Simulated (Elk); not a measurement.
Al2Pt: Fourier components of the all-electron density

```yaml
crystal:
  lattice:
    - [0.00000, 2.94917, 2.94917]
    - [2.94917, 0.00000, 2.94917]
    - [2.94917, 2.94917, 0.00000]
  atoms:
    - { symbol: Al, position: [0.25000, 0.25000, 0.25000] }
    - { symbol: Al, position: [0.75000, 0.75000, 0.75000] }
    - { symbol: Pt, position: [0.00000, 0.00000, 0.00000] }
```

Atom numbers follow the list: Al1, Al2, Pt3.

Structure from Materials Project entry mp-1502 (possibly hypothetical), not relaxed further.

No spin–orbit coupling, which matters for the heavy atoms here.

Level of theory: Elk 11.2.3 with local patches, DFT, PBE, all-electron APW+lo, Dirac cores, scalar-relativistic bands.

Sampling and basis: a Γ-centred 10×10×10 k mesh, Fermi–Dirac smearing of 0.0816 eV, R·Kmax = 8 on the mean sphere radius, lmax = 10, no spin polarisation; Elk's stock basis has no local orbital for empty d or f shells, so empty levels can lie too high; no run of a second program bears this one out, and levels, gaps and moments can depend on Elk's basis and start.

|F| is in electrons for the cell listed above (3 atoms), for atoms at rest (no thermal factor, no anomalous dispersion); h k l refer to that cell's reciprocal vectors, one member of each set of equal d and |F|.

```csv
h k l,count,d (Å),sin θ/λ (1/Å),F modulus (e)
0 1 0,8,3.4054,0.147,70.55
0 1 1,6,2.9492,0.170,?
2 1 1,12,2.0854,0.240,79.88
0 1 2,24,1.7784,0.281,?
2 0 0,8,1.7027,0.294,43.08
0 2 2,6,1.4746,0.339,70.62
1 -2 0,24,1.3532,0.370,53.87
1 2 3,24,1.3189,0.379,?
2 3 3,24,1.2040,0.415,64.22
3 1 3,24,1.1351,0.440,49.58
0 3 0,8,1.1351,0.440,49.52
2 2 4,12,1.0427,0.480,59.23
```

**Question.** Fill in the row 1 2 3.

**Answer.** |F| = 39.22 e.

**Question.** Fill in the row 0 1 1.

**Answer.** |F| = 49.23 e.

**Question.** Fill in the row 0 1 2.

**Answer.** |F| = 59.67 e.

**Question.** What is F(000)?

**Answer.** The number of electrons in the cell, 104.

Run time: the Elk run behind this (3 atoms in its input) took 99 s of wall time on one thread of Intel Xeon 6975P-C (Granite Rapids). Launch command: `OMP_NUM_THREADS=1 elk`. The host was shared with other jobs, which can slow a run.
